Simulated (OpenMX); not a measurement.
# MoW (Cmmm) in OpenMX: notebook

Aim: see how the results for MoW move with the level of theory and the settings. Levels: PBE, PBE+D3. Tasks: single point.

Program: OpenMX 3.8.5. These are calculated values, not measurements. Logs are shortened: lines on timing, memory, paths and dates and some standing lists are left out, and cuts for length are marked.

## (1) The crystal as given

Symmetry: Cmmm, No. 65, orthorhombic system. Conventional cell: a = 3.159 Å, b = 4.469 Å, c = 4.487 Å, α = 90.00°, β = 90.00°, γ = 90.00°. Around W (site symmetry mmm) lie 4 W at 2.74 Å and 4 Mo at 2.74 Å. Mo (site symmetry mmm) is surrounded by 4 Mo at 2.74 Å and 4 W at 2.74 Å.

The cell comes from a database or a generator and needn't be the stable form of this composition.

## (2) Single point, PBE

The input, run.py:

```python
from ase.io import read
from ase.calculators.openmx import OpenMX

atoms = read('POSCAR')

def calculator():
    omx = OpenMX(
        label='MoW',
        command='openmx',
        nohup=True,
        xc='GGA-PBE',
        kpts=(7, 7, 5),
        system_currentdirectory='./',
        data_path='./DFT_DATA13',
        level_of_fileout=0,
        definition_of_atomic_species=[['W', 'W7.0-s3p2d2f1', 'W_PBE13'], ['Mo', 'Mo7.0-s3p2d2', 'Mo_PBE13']],
        atoms_speciesandcoordinates_unit='Ang',
        atoms_speciesandcoordinates=[['1', 'W', '0', '0', '0', 6.0, 6.0], ['2', 'Mo', '0', '0', '0', 7.0, 7.0]],
        scf_spinpolarization='off',
        scf_electronictemperature=580.226,
        scf_energycutoff=400.0,
        scf_maxiter=100,
        scf_eigenvaluesolver='band',
        scf_mixing_type='rmm-diisk',
        scf_init_mixing_weight=0.05,
        scf_min_mixing_weight=0.001,
        scf_max_mixing_weight=0.3,
        scf_mixing_history=25,
        scf_mixing_startpulay=8,
        scf_criterion=1e-08,
    )
    return omx

atoms.calc = calculator()
print('stress_eV_A3', atoms.get_stress().round(8).tolist())
print('forces_eV_A', atoms.get_forces().round(6).tolist())
print('energy_eV', round(atoms.get_potential_energy(), 6))
```

The input, POSCAR:

```
MoW
1.0
    1.5792827000     -2.2342993900      0.0000000000
    1.5792827000      2.2342993900      0.0000000000
    0.0000000000      0.0000000000      4.4865940400
W Mo
1 1
Direct
    0.5000000000      0.5000000000      0.5000000000
    0.0000000000      0.0000000000      0.0000000000
```

Potentials or basis: OpenMX 2013 PBE set, W7.0-s3p2d2f1, Mo7.0-s3p2d2, grid cutoff 400 Ry.

Started as:

```sh
$ python run.py > run.log
```

What it wrote:

```text
Required cutoff energy (Ryd) for 3D-grids = 400.0000
      Used cutoff energy (Ryd) for 3D-grids = 425.4050, 425.4050, 400.3649
  Num. of grids of a-, b-, and c-axes = 32, 32, 54

  Num.Grid1.    32
  Num.Grid2.    32
  Num.Grid3.    54

  Cell_Volume =    213.670478711342 (Bohr^3)
  GridVol     =      0.003864121794 (Bohr^3)
  Cell vectors (bohr) of the grid cell (gtv)
    gtv_a =  0.093262861297, -0.131944175736,  0.000000000000
    gtv_b =  0.093262861297,  0.131944175736,  0.000000000000
    gtv_c =  0.000000000000,  0.000000000000,  0.157008025141
    |gtv_a| =  0.161577309075
    |gtv_b| =  0.161577309075
    |gtv_c| =  0.157008025141

***********************************************************

***********************************************************
                  SCF history at MD= 1
***********************************************************

   SCF=   1  NormRD=  1.000000000000  Uele= -26.304217074966
   SCF=   2  NormRD=  1.722512639297  Uele= -26.404280975244
   SCF=   3  NormRD=  1.663490286820  Uele= -26.422806401989
   SCF=   4  NormRD=  1.007744775717  Uele= -26.697173243440
   SCF=   5  NormRD=  0.645718497265  Uele= -26.940688917922
   SCF=   6  NormRD=  0.421888377392  Uele= -27.085322642877
   SCF=   7  NormRD=  0.283139038129  Uele= -27.167397020574
   SCF=   8  NormRD=  0.192830669146  Uele= -27.216219535805
   SCF=   9  NormRD=  0.073784939083  Uele= -27.284736417312
   SCF=  10  NormRD=  0.073247616938  Uele= -27.289447142830
   SCF=  11  NormRD=  0.001112006816  Uele= -27.284936269454
   SCF=  12  NormRD=  0.000425200352  Uele= -27.284967219937
   SCF=  13  NormRD=  0.000108661992  Uele= -27.284975020843
   SCF=  14  NormRD=  0.000005702217  Uele= -27.284964595898
   SCF=  15  NormRD=  0.000000867227  Uele= -27.284963568999
   SCF=  16  NormRD=  0.000000073184  Uele= -27.284963501399
   SCF=  17  NormRD=  0.000000022389  Uele= -27.284963491412

***********************************************************
        Total energy (Hartree) at MD = 1
***********************************************************

  Uele.        -27.284963491412

  Ukin.         40.140795265979
  UH0.       -2001.617218475221
  UH1.           0.029073890342
  Una.         -48.809812664013
  Unl.           2.289823845873
  Uxc0.        -12.813817858098
  Uxc1.        -12.813817858098
  Ucore.      1909.677374568289
  Uhub.          0.000000000000
  Ucs.           0.000000000000
[... 139 lines left out ...]
   sum over m      0.004235874  0.004235874   0.008471749   0.000000000
  s           2   -0.000417189 -0.000417189  -0.000834378   0.000000000
   sum over m     -0.000417189 -0.000417189  -0.000834378   0.000000000
   sum over m+mul  0.318387903  0.318387903   0.636775806   0.000000000
  px          0    0.993485647  0.993485647   1.986971294   0.000000000
  py          0    0.992833846  0.992833846   1.985667692   0.000000000
  pz          0    0.996235261  0.996235261   1.992470523   0.000000000
   sum over m      2.982554755  2.982554755   5.965109509   0.000000000
  px          1    0.123526020  0.123526020   0.247052040   0.000000000
  py          1    0.137401749  0.137401749   0.274803497   0.000000000
  pz          1    0.116584375  0.116584375   0.233168749   0.000000000
   sum over m      0.377512143  0.377512143   0.755024287   0.000000000
   sum over m+mul  3.360066898  3.360066898   6.720133796   0.000000000
  d3z^2-r^2   0    0.471254471  0.471254471   0.942508942   0.000000000
  dx^2-y^2    0    0.411044358  0.411044358   0.822088716   0.000000000
  dxy         0    0.511035069  0.511035069   1.022070137   0.000000000
  dxz         0    0.494785968  0.494785968   0.989571936   0.000000000
  dyz         0    0.385481054  0.385481054   0.770962108   0.000000000
   sum over m      2.273600920  2.273600920   4.547201839   0.000000000
  d3z^2-r^2   1   -0.018118402 -0.018118402  -0.036236804   0.000000000
  dx^2-y^2    1   -0.028314625 -0.028314625  -0.056629250   0.000000000
  dxy         1   -0.018083950 -0.018083950  -0.036167901   0.000000000
  dxz         1   -0.019547564 -0.019547564  -0.039095129   0.000000000
  dyz         1   -0.031646194 -0.031646194  -0.063292387   0.000000000
   sum over m     -0.115710735 -0.115710735  -0.231421471   0.000000000
   sum over m+mul  2.157890184  2.157890184   4.315780368   0.000000000
  f5z^2-3r^2  0    0.035033809  0.035033809   0.070067617   0.000000000
  f5xz^2-xr^2 0    0.013207724  0.013207724   0.026415449   0.000000000
  f5yz^2-yr^2 0    0.018812799  0.018812799   0.037625598   0.000000000
  fzx^2-zy^2  0    0.017237652  0.017237652   0.034475304   0.000000000
  fxyz        0    0.036316610  0.036316610   0.072633219   0.000000000
  fx^3-3*xy^2 0    0.014041094  0.014041094   0.028082189   0.000000000
  f3yx^2-y^3  0    0.034673506  0.034673506   0.069347012   0.000000000
   sum over m      0.169323194  0.169323194   0.338646388   0.000000000
   sum over m+mul  0.169323194  0.169323194   0.338646388   0.000000000

    2   Mo          Up spin      Down spin     Sum           Diff
            multiple
  s           0    0.999304708  0.999304708   1.998609417   0.000000000
   sum over m      0.999304708  0.999304708   1.998609417   0.000000000
  s           1    0.352292912  0.352292912   0.704585823   0.000000000
   sum over m      0.352292912  0.352292912   0.704585823   0.000000000
  s           2   -0.007885091 -0.007885091  -0.015770183   0.000000000
   sum over m     -0.007885091 -0.007885091  -0.015770183   0.000000000
   sum over m+mul  1.343712529  1.343712529   2.687425057   0.000000000
  px          0    0.992497550  0.992497550   1.984995100   0.000000000
  py          0    0.994565474  0.994565474   1.989130948   0.000000000
  pz          0    0.989321170  0.989321170   1.978642341   0.000000000
   sum over m      2.976384194  2.976384194   5.952768388   0.000000000
  px          1    0.114095707  0.114095707   0.228191414   0.000000000
  py          1    0.097012755  0.097012755   0.194025510   0.000000000
  pz          1    0.130215440  0.130215440   0.260430880   0.000000000
   sum over m      0.341323902  0.341323902   0.682647804   0.000000000
   sum over m+mul  3.317708096  3.317708096   6.635416192   0.000000000
  d3z^2-r^2   0    0.500257896  0.500257896   1.000515792   0.000000000
  dx^2-y^2    0    0.435714783  0.435714783   0.871429565   0.000000000
  dxy         0    0.527793812  0.527793812   1.055587624   0.000000000
  dxz         0    0.555282177  0.555282177   1.110564355   0.000000000
  dyz         0    0.394443162  0.394443162   0.788886324   0.000000000
   sum over m      2.413491830  2.413491830   4.826983660   0.000000000
  d3z^2-r^2   1   -0.016130524 -0.016130524  -0.032261048   0.000000000
  dx^2-y^2    1   -0.021343893 -0.021343893  -0.042687786   0.000000000
  dxy         1   -0.012187382 -0.012187382  -0.024374764   0.000000000
  dxz         1   -0.009245713 -0.009245713  -0.018491426   0.000000000
  dyz         1   -0.021673122 -0.021673122  -0.043346243   0.000000000
   sum over m     -0.080580634 -0.080580634  -0.161161268   0.000000000
   sum over m+mul  2.332911196  2.332911196   4.665822392   0.000000000

***********************************************************
       xyz-coordinates (Ang) and forces (Hartree/Bohr)
***********************************************************

<coordinates.forces
  2
    1     W     1.57928   0.00000   2.24330  -0.000000000074 -0.000000000000 -0.000000000000
    2    Mo     0.00000   0.00000   0.00000   0.000000000074 -0.000000000000  0.000000000000
coordinates.forces>

***********************************************************
       Fractional coordinates of the final structure
***********************************************************

     1      W     0.50000000000000   0.50000000000000   0.50000000000000
     2     Mo     0.00000000000000   0.00000000000000   0.00000000000000
```

run.log:

```text
stress_eV_A3 [-0.03076746, -0.02600039, -0.02187786, -0.0, -0.0, -0.0]
forces_eV_A [[-0.0, -0.0, -0.0], [0.0, -0.0, 0.0]]
energy_eV -3371.969629
```

Wall time 10 min (1 thread of Intel Xeon at 2.50GHz (Skylake/Cascade Lake), shared host); peak memory 0.87 GiB.

Results:

```
Free energy            : -3371.9840 eV
Pressure               : 4.2 GPa
Band gap on the k mesh : none (metal or under the smearing width)
Mulliken charges       : W -0.01; Mo +0.01 e
```

Levels at points of the mesh, in eV from the Fermi level:
```
           k point  band 11  band 12  band 13  band 14  band 15  band 16
(0.00, 0.00, 0.00)    -1.44    -1.43    -1.37     1.08     1.51     1.69
```

Caveat: Mulliken charges move with the basis; the basis of atomic orbitals isn't converged, which shifts pressures, moduli and gaps. The run has no spin-orbit coupling, so splittings on W are missing.

## (3) Single point, PBE+D3

run.py, as its differences from that of step 2:

```diff
@@ -2,2 +2,4 @@
 from ase.calculators.openmx import OpenMX
+from ase.calculators.mixing import SumCalculator
+from dftd3.ase import DFTD3
 
@@ -31,3 +33,3 @@
     )
-    return omx
+    return SumCalculator([omx, DFTD3(method='pbe', damping='d3zero')])
 
@@ -37 +39,2 @@
 print('energy_eV', round(atoms.get_potential_energy(), 6))
+print('dispersion_eV', round(atoms.calc.mixer.calcs[1].get_potential_energy(atoms), 6))
```

POSCAR is that of step 2.

Potentials or basis: OpenMX 2013 PBE set, W7.0-s3p2d2f1, Mo7.0-s3p2d2, grid cutoff 400 Ry.

Started as:

```sh
$ python run.py > run.log
```

What it wrote:

```text
Required cutoff energy (Ryd) for 3D-grids = 400.0000
      Used cutoff energy (Ryd) for 3D-grids = 425.4050, 425.4050, 400.3649
  Num. of grids of a-, b-, and c-axes = 32, 32, 54

  Num.Grid1.    32
  Num.Grid2.    32
  Num.Grid3.    54

  Cell_Volume =    213.670478711342 (Bohr^3)
  GridVol     =      0.003864121794 (Bohr^3)
  Cell vectors (bohr) of the grid cell (gtv)
    gtv_a =  0.093262861297, -0.131944175736,  0.000000000000
    gtv_b =  0.093262861297,  0.131944175736,  0.000000000000
    gtv_c =  0.000000000000,  0.000000000000,  0.157008025141
    |gtv_a| =  0.161577309075
    |gtv_b| =  0.161577309075
    |gtv_c| =  0.157008025141

***********************************************************

[... 228 lines left out ...]
  pz          1    0.130215440  0.130215440   0.260430880   0.000000000
   sum over m      0.341323902  0.341323902   0.682647804   0.000000000
   sum over m+mul  3.317708096  3.317708096   6.635416192   0.000000000
  d3z^2-r^2   0    0.500257896  0.500257896   1.000515792   0.000000000
  dx^2-y^2    0    0.435714783  0.435714783   0.871429565   0.000000000
  dxy         0    0.527793812  0.527793812   1.055587624   0.000000000
  dxz         0    0.555282177  0.555282177   1.110564355   0.000000000
  dyz         0    0.394443162  0.394443162   0.788886324   0.000000000
   sum over m      2.413491830  2.413491830   4.826983660   0.000000000
  d3z^2-r^2   1   -0.016130524 -0.016130524  -0.032261048   0.000000000
  dx^2-y^2    1   -0.021343893 -0.021343893  -0.042687786   0.000000000
  dxy         1   -0.012187382 -0.012187382  -0.024374764   0.000000000
  dxz         1   -0.009245713 -0.009245713  -0.018491426   0.000000000
  dyz         1   -0.021673122 -0.021673122  -0.043346243   0.000000000
   sum over m     -0.080580634 -0.080580634  -0.161161268   0.000000000
   sum over m+mul  2.332911196  2.332911196   4.665822392   0.000000000

***********************************************************
       xyz-coordinates (Ang) and forces (Hartree/Bohr)
***********************************************************

<coordinates.forces
  2
    1     W     1.57928   0.00000   2.24330  -0.000000000074 -0.000000000000 -0.000000000000
    2    Mo     0.00000   0.00000   0.00000   0.000000000074 -0.000000000000  0.000000000000
coordinates.forces>

***********************************************************
       Fractional coordinates of the final structure
***********************************************************

     1      W     0.50000000000000   0.50000000000000   0.50000000000000
     2     Mo     0.00000000000000   0.00000000000000   0.00000000000000
```

MoW.dat:

```text
System.CurrentDirectory        ./
System.Name        MoW
DATA.PATH        ./DFT_DATA13
level.of.fileout        0
Species.Number        2
<Definition.of.Atomic.Species
    W  W7.0-s3p2d2f1  W_PBE13
    Mo  Mo7.0-s3p2d2  Mo_PBE13
Definition.of.Atomic.Species>

Atoms.Number        2
Atoms.SpeciesAndCoordinates.Unit        Ang
<Atoms.SpeciesAndCoordinates
    1  W  1.5792827  0.0  2.24329702  6.0  6.0
    2  Mo  0.0  0.0  0.0  7.0  7.0
Atoms.SpeciesAndCoordinates>

Atoms.UnitVectors.Unit        Ang
<Atoms.UnitVectors
    1.5792827  -2.23429939  0.0
    1.5792827  2.23429939  0.0
    0.0  0.0  4.48659404
Atoms.UnitVectors>

scf.Kgrid        7 7 5
scf.maxIter        100
scf.Mixing.History        25
scf.Mixing.StartPulay        8
scf.ElectronicTemperature        580.226
scf.energycutoff        400
scf.Init.Mixing.Weight        0.05
scf.Min.Mixing.Weight        0.001
scf.Max.Mixing.Weight        0.3
scf.criterion        1e-08
scf.XcType        GGA-PBE
scf.EigenvalueSolver        band
scf.Mixing.Type        rmm-diisk
scf.stress.tensor        On
```

It took 9.9 min on 1 thread of Intel Xeon at 2.50GHz (Skylake/Cascade Lake), shared host; peak memory 0.87 GiB.

What came out:

* Free energy: -3373.1986 eV
* Pressure: -4.0 GPa
* Band gap on the k mesh: none (metal or under the smearing width)
* Mulliken charges: W -0.01; Mo +0.01 e
* Dispersion energy per atom: -0.607 eV

Levels at points of the mesh, in eV from the Fermi level:
```
           k point  band 11  band 12  band 13  band 14  band 15  band 16
(0.00, 0.00, 0.00)    -1.44    -1.43    -1.37     1.08     1.51     1.69
```

Caveat: Mulliken charges move with the basis; the basis of atomic orbitals isn't converged, which shifts pressures, moduli and gaps; pairwise dispersion overbinds metals, which lowers pressure and volume. Spin-orbit coupling is left out, which matters for the levels of W.
